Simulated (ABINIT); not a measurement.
Runs of ABINIT 10.8.3 (patched build) on HgSe. Symmetry: Fm-3m, No. 225, cubic system. The conventional cell has a = 5.809 Å, b = 5.809 Å, c = 5.809 Å, α = 90.00°, β = 90.00°, γ = 90.00°. Around Hg (site symmetry m-3m) lie 6 Se at 2.90 Å. Se (site symmetry m-3m) has 6 Hg at 2.90 Å as nearest neighbours. Measurements of this composition are mostly on another form, of space group No. 216.

| level | gap on the mesh (eV) | pressure (GPa) |
| --- | --- | --- |
| PBEsol | none | -4.2 |
| RPBE | none | 1.9 |
| AM05 | none | -3.7 |
| WC | none | (a) |
| PW91 | none | (b) |

Alike in all rows: task single point; potentials or basis JTH PAW PBE v2.0; no spin polarisation; cell as given; k mesh 8 × 8 × 8; cutoff (eV) 626; smearing fermi-dirac 0.05 eV.

Estimate the missing entries.

(a) -4.0; (b) -0.5.

Caveats: the PAW data sets were made with another functional, which shifts forces and pressure a little.

A k mesh can miss the band edges, and the runs leave out spin-orbit coupling on Hg, Se.

A gap of «none» marks a metal or a gap under the smearing width.

Runs at the PBE level aren't shown here.

Wall time of the runs with 2 atoms in the input: AM05 single point, 74 s; RPBE single point, 75 s; WC single point, 79 s; PW91 single point, 95 s; PBEsol single point, 95 s. They ran on one thread of Arm Neoverse N1. Launch command: `abinit run.abi > log 2>&1`. Each time covers all that its run computed. The hosts were shared with other jobs, which can slow a run.
